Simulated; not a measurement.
# Fe: the effect of fixed moment

The system is Fe.

```xyz
1
Lattice="-1.4430 1.4430 1.4430 1.4430 -1.4430 1.4430 1.4430 1.4430 -1.4430" Properties=species:S:1:pos:R:3 pbc="T T T"
Fe    0.0000    0.0000    0.0000
```

Alike in all runs:

- Program: an electronic-structure code
- Task: single point
- Functional: PBEsol
- Potentials or basis: built-in PAW
- Cutoff: 420 eV (not typed: the program's choice for these potentials)
- k mesh: 11 × 11 × 11
- Occupations: fermi-dirac, width 0.05 eV

| fixed moment | spin | starting moments | energy over the lowest run (meV/atom) | pressure (GPa) |
| --- | --- | --- | --- | --- |
| 0 | collinear spin, program default start | - | 565.6 | -35.0 |
| 0.8 | collinear spin, ferromagnetic start | [0.8] μB | 424.3 | -32.5 |
| 1.5 | collinear spin, ferromagnetic start | [1.5] μB | 170.7 | -28.1 |
| 2.2 | collinear spin, ferromagnetic start | [2.2] μB | 0.0 | -19.1 |
| 3 | collinear spin, ferromagnetic start | [3.0] μB | 223.2 | 0.9 |
| 3.8 | collinear spin, ferromagnetic start | [3.8] μB | 1442.1 | 31.9 |
| 4.5 | collinear spin, ferromagnetic start | [4.5] μB | ? | ? |
| 6 | collinear spin, ferromagnetic start | [6.0] μB | 11004.5 | 183.7 |

Problem. What does the run with fixed moment 4.5 give?

Solution. Energy over the lowest run 3791.4 meV/atom; pressure 76.0 GPa.

Worked out: A parabola through the other rows of the energy over the lowest run, of slope 3390 meV/atom per unit of fixed moment there, gives 4270.6 meV/atom, against the run's 3791.4. A parabola through the other rows of the pressure, of slope 59.7 GPa per unit of fixed moment there, gives 74.1 GPa, against the run's 76.0.

Caveats: the total moment is fixed, so each spin has its own Fermi level; the PAW data sets come from PBE, with cores solved anew for the run's functional, which leaves a small shift of forces and pressure; the thresholds are loose for stress; the pressure on the cell as given is tens of GPa (some runs).

Timing: 8 timed runs behind this (PBEsol single point) took 0.58 to 1.4 s of wall time each (median 1 s), on 2 threads of Arm Neoverse V1. Launch command: `dft run input.yaml --threads 2 --pin off --max-ram 5632MiB --backend cpu --events-out ev --progress --plain --runs-dir out`. The hosts were shared, and the program was a development build.
